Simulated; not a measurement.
**How much do the gradients of MgZn2P2O8 depend on the method?**

Cell: a computed structure from the Materials Project (it need not be an observed phase), atoms as given.

Space group P2_1/c (No. 14); a = 5.1342, b = 8.4071, c = 8.8388 Å, β = 120.06°.

| site | Wyckoff | site symmetry | x | y | z |
| --- | --- | --- | --- | --- | --- |
| Mg | 2a | -1 | 0.0000 | 0.0000 | 0.0000 |
| Zn | 4e | 1 | 0.0361 | 0.3617 | 0.1203 |
| P | 4e | 1 | 0.3372 | 0.6918 | 0.3009 |
| O11 | 4e | 1 | 0.6824 | 0.6999 | 0.3799 |
| O15 | 4e | 1 | 0.1820 | 0.8591 | 0.2428 |
| O19 | 4e | 1 | 0.2066 | 0.5791 | 0.1384 |
| O23 | 4e | 1 | 0.2584 | 0.6281 | 0.4362 |

One atom of each set is listed.

First run. Level of theory: DFT, PBE, plane waves and PAW, scalar-relativistic, 420 eV cutoff, Γ-centred 5×3×3 k-points, Fermi–Dirac smearing 0.02 eV.

| site | V_zz (10²¹ V/m²) | η |
| --- | --- | --- |
| Mg | -2.13 | 0.22 |
| Zn | 4.42 | 0.47 |
| P | -1.02 | 0.69 |
| O11 | 9.94 | 0.65 |
| O15 | 8.76 | 0.80 |
| O19 | 9.32 | 0.89 |
| O23 | 9.06 | 0.24 |

Second run. The same atoms and settings, except that the functional is LDA.

(1) Given the first result, estimate the second.

Answers

(1) 

```json
{"site": "Mg", "V_zz": "-2.00", "η": "0.21", "change of V_zz": "+0.13"}
{"site": "Zn", "V_zz": "4.41", "η": "0.47", "change of V_zz": "-0.01"}
{"site": "P", "V_zz": "-1.02", "η": "0.68", "change of V_zz": "0.00"}
{"site": "O11", "V_zz": "9.70", "η": "0.68", "change of V_zz": "-0.24"}
{"site": "O15", "V_zz": "8.54", "η": "0.83", "change of V_zz": "-0.22"}
{"site": "O19", "V_zz": "9.05", "η": "0.94", "change of V_zz": "-0.27"}
{"site": "O23", "V_zz": "8.80", "η": "0.26", "change of V_zz": "-0.26"}
```

The largest change of V_zz is on O19, from 9.32 to 9.05. In per cent, |V_zz| changes by -6 on Mg, 0 on Zn, 0 on P, -3 to -2 on O (all sites that start above 0.5).

For the first run: The largest force is 0.3 eV/Å, so the atoms aren't at the calculated equilibrium and relaxing them would move these values.
For the second run: At this cell the LDA pressure is -9 GPa, so with LDA the cell would shrink if it were relaxed. The largest force is 0.5 eV/Å, so the atoms aren't at the calculated equilibrium and relaxing them would move these values.

Of two timed runs behind this (inputs of 26 atoms), the shorter took 85 s of wall time and the longer 89 s, on one thread of Arm Neoverse V1. Launch command: `dft run input.yaml --threads 1 --pin off --max-ram 2560MiB --backend cpu --events-out ev --progress --plain --runs-dir out`. The hosts were shared with other jobs. The program was a development build.
